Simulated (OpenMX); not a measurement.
Crystal: Sn2Ir.

```
CELL_PARAMETERS angstrom
0.00000 3.16900 3.16900
3.16900 0.00000 3.16900
3.16900 3.16900 0.00000
ATOMIC_POSITIONS crystal
Ir 0.00000 0.00000 0.00000
Sn 0.75000 0.75000 0.75000
Sn 0.25000 0.25000 0.25000
```

Base run:

* Program: OpenMX 3.8.5
* Functional: PBE
* Dispersion: D4
* Potentials or basis: OpenMX 2013 PBE set, Ir7.0-s3p2d2f1, Sn7.0-s3p2d2, grid cutoff 500 Ry
* k mesh: 5 × 5 × 5
* Occupations: fermi-dirac, width 0.05 eV
* Spin: no spin polarisation

Its results: band gap on the k mesh none (metal or under the smearing width); pressure -1.9 GPa.

Question: The run is repeated on the same cell with these changes: dispersion from D4 to D3. What comes out?

Answer: Band gap on the k mesh none (metal or under the smearing width); pressure -1.0 GPa.

Caveats: the basis of atomic orbitals isn't converged, which shifts pressures, moduli and gaps; pairwise dispersion overbinds metals, which lowers pressure and volume.

Wall time of the runs with 3 atoms in the input: PBE+D3 single point, 4.4 min; PBE+D4 single point, 4.6 min. They ran on one thread of AMD EPYC 7R43 (Zen 3). Each time covers all that its run computed. The hosts were shared, so the times are rough.
